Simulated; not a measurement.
Structure: Al2Os (I4/mmm) from a database of computed structures, at its r2SCAN minimum. Space group I4/mmm (No. 139), tetragonal; a = 3.157 Å, c = 8.308 Å in the conventional setting, 13.80 Å³ an atom. Al is surrounded by 5 Os at 2.60–2.81 Å and 5 Al at 2.68 Å; Os is surrounded by 10 Al at 2.60–2.81 Å.

```cif
data_structure
_symmetry_space_group_name_H-M 'I4/mmm'
_symmetry_Int_Tables_number 139
_cell_length_a 3.1571
_cell_length_b 3.1571
_cell_length_c 8.3081
_cell_angle_alpha 90.000
_cell_angle_beta 90.000
_cell_angle_gamma 90.000
_cell_volume 82.81
loop_
_atom_site_label
_atom_site_type_symbol
_atom_site_symmetry_multiplicity
_atom_site_Wyckoff_symbol
_atom_site_fract_x
_atom_site_fract_y
_atom_site_fract_z
_atom_site_occupancy
Al1 Al 4 e 0.00000 0.00000 0.33870 1
Os1 Os 2 a 0.00000 0.00000 0.00000 1
```

The questions ask for values computed with an electronic-structure code on this geometry. Non-magnetic throughout; all numbers are computed.

Given (12×12×12 mesh): With LDA the valence top lies at Γ–X (0.44 of the way from Γ) and the conduction bottom at G–M (0.26 of the way from G), 0.24 eV higher; the smallest vertical gap, at P–N (0.30 of the way from P), is 1.18 eV.

Problem. Estimate the gap with PBE+SOC on 12×12×12.

Solution. With PBE+SOC the valence top lies at Γ–X (0.44 of the way from Γ) and the conduction bottom at G–M (0.26 of the way from G), 0.36 eV higher; the smallest vertical gap, at P–N (0.30 of the way from P), is 1.25 eV. The gap differs by +0.12 eV from LDA's.

Problem. What does r2SCAN give for the gap (12×12×12 mesh)?

Solution. r2SCAN gives an indirect gap of 0.46 eV, from Γ–X (0.44 of the way from Γ) to G–M (0.26 of the way from G); the least direct gap is 1.47 eV at P–N (0.30 of the way from P). The gap differs by +0.22 eV from LDA's.

Problem. Roughly how does the cost of the PBE+SOC run (12×12×12) compare with r2SCAN's (12×12×12)?

Solution. About 2 times as much (50 core-seconds against 24 core-seconds, on 2 threads of Intel(R) Xeon(R) Platinum 8259CL CPU @ 2.50GHz (Skylake/Cascade Lake), on a shared host).

Problem. What do these levels agree on?

Solution. All these functionals give a gap of the same kind, indirect.

Only the levels marked +SOC include spin-orbit coupling.

Where an edge lies off the special points, it is a point of the mesh or the k point where a search put PBE's edge or least direct gap, reused for the other functionals, whose own edges may lie a little apart.

PBE's own run along the path (0.34 eV) came before the search for the edges and missed one, so it isn't listed.
